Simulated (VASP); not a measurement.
Runs of VASP 6.6.1 on TaF3. Symmetry: Pm-3m, No. 221, cubic system. The conventional cell has a = 3.901 Å, b = 3.901 Å, c = 3.901 Å, α = 90.00°, β = 90.00°, γ = 90.00°. Ta (site symmetry m-3m) has 6 F at 1.95 Å as nearest neighbours. F (site symmetry 4/mmm) is surrounded by 2 Ta at 1.95 Å. 

```csv
task,level,cell,cutoff (eV),smearing,gap on the mesh (eV),pressure (GPa),relaxed volume (Å³/atom)
relaxation of cell and atoms,vdW-DF2,relaxed,600,fermi-dirac 0.05 eV,none,-0.1,18.38
single point,PBE,as given,520,gaussian 0.013 eV,none,26.1,-
relaxation of cell and atoms,optB86b-vdW,relaxed,600,fermi-dirac 0.05 eV,none,0.0,(b)
relaxation of cell and atoms,BEEF-vdW,relaxed,600,fermi-dirac 0.05 eV,none,0.0,17.87
relaxation of cell and atoms,optB88-vdW,relaxed,600,fermi-dirac 0.05 eV,none,0.0,17.43
relaxation of cell and atoms,vdW-DF,relaxed,600,fermi-dirac 0.05 eV,none,0.0,(a)
relaxation of cell and atoms,rev-vdW-DF2,relaxed,600,fermi-dirac 0.05 eV,none,0.0,17.32
relaxation of cell and atoms,vdW-DF-cx,relaxed,600,fermi-dirac 0.05 eV,none,0.0,17.18
```

Alike in all rows: potentials or basis VASP PAW PBE potentials, release 64 (Ta_pv, F); no spin polarisation; k mesh 7 × 7 × 7.

**Question.** Fill in the values left out.

**Answer.** (a) 18.13; (b) 17.29.

Caveats: the volume moved by over 15 % at a fixed basis, so the end points are rough (some runs); the PAW data sets were made with another functional, which shifts forces and pressure a little (some runs); the volume moved by +16 % from the deposited cell, more than functionals usually miss (some runs); the volume moved by +17 % from the deposited cell, more than functionals usually miss (some runs); the volume moved by +24 % from the deposited cell, more than functionals usually miss (some runs); so large a pressure means that the cell lies far from this level's equilibrium, or that cutoff or potentials fall short (some runs); the volume moved by +20 % from the deposited cell, more than functionals usually miss (some runs).

A k mesh can miss the band edges, and the runs leave out spin-orbit coupling on Ta.

A gap of «none» marks a metal or a gap under the smearing width.

Timing: 8 timed runs behind this (inputs of 4 atoms) took 24 s to 4.7 min of wall time each (median 3.7 min), on one MPI rank of Intel Xeon Platinum 8488C (Sapphire Rapids). For example: PBE single point, 24 s; optB88-vdW cell relaxation, 3 min; optB86b-vdW cell relaxation, 3.5 min; vdW-DF-cx cell relaxation, 3.9 min; BEEF-vdW cell relaxation, 4.3 min; vdW-DF cell relaxation, 4.7 min. Launch command: `mpirun -np 1 vasp_std > vasp.out`. This isn't a like-for-like benchmark. The hosts were shared with other jobs.
